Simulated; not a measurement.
**Boltzmann transport of Zr$_{3}$N$_{4}$ at constant τ**

Method: DFT PBE, scalar-relativistic, plane waves, PAW. Settings: 420 eV plane-wave cutoff, Γ-centred 12×12×12 mesh, Gaussian smearing of 0.02 eV. No spin polarisation.

Equilibrium structure at this level:
```
CELL_PARAMETERS angstrom
1.72111 0.99368 8.46897
-1.72111 0.99368 8.46897
0.00000 -1.98736 8.46897
ATOMIC_POSITIONS crystal
Zr 0.22211 0.22211 0.22211
Zr 0.77789 0.77789 0.77789
Zr 0.00000 0.00000 0.00000
N 0.62183 0.62183 0.62183
N 0.86789 0.86789 0.86789
N 0.13211 0.13211 0.13211
N 0.37817 0.37817 0.37817
```

Constant relaxation time and rigid bands. The levels are interpolated over the whole zone and filled by a Fermi function at the stated temperature, with the chemical potential set by the electron count. The Kohn–Sham gap on the mesh is 1.06 eV and isn't corrected.

Question: Give the Seebeck coefficient (μV/K; xx, yy, zz) and the conductivity masses (m_e; principal values, sorted) at 300 K against doping (cm⁻³).

Answer:
| doping | S | m* |
| --- | --- | --- |
| n 1e18 | -642 -642 -641 | 0.77 0.77 0.85 |
| n 1e19 | -444 -444 -443 | 0.77 0.77 0.85 |
| n 1e20 | -249 -249 -248 | 0.77 0.77 0.86 |
| n 1e21 | -87 -87 -82 | 0.82 0.82 0.93 |
| p 1e18 | 378 378 382 | 0.43 0.45 0.45 |
| p 1e19 | 191 191 195 | 0.44 0.47 0.47 |
| p 1e20 | 66 66 67 | 0.52 0.57 0.57 |
| p 1e21 | 29 29 13 | 0.77 0.77 0.97 |

Question: At 10¹⁸ cm⁻³, which carrier is lighter?

Answer: Holes, 0.44 against 0.79 m_e (harmonic means of the principal values).

Whether Zr3N4 exists in this form wasn't checked.

Cost: 1 run of about 31 core-minutes, on AMD EPYC 9R45 (Zen 5) (shared hosts).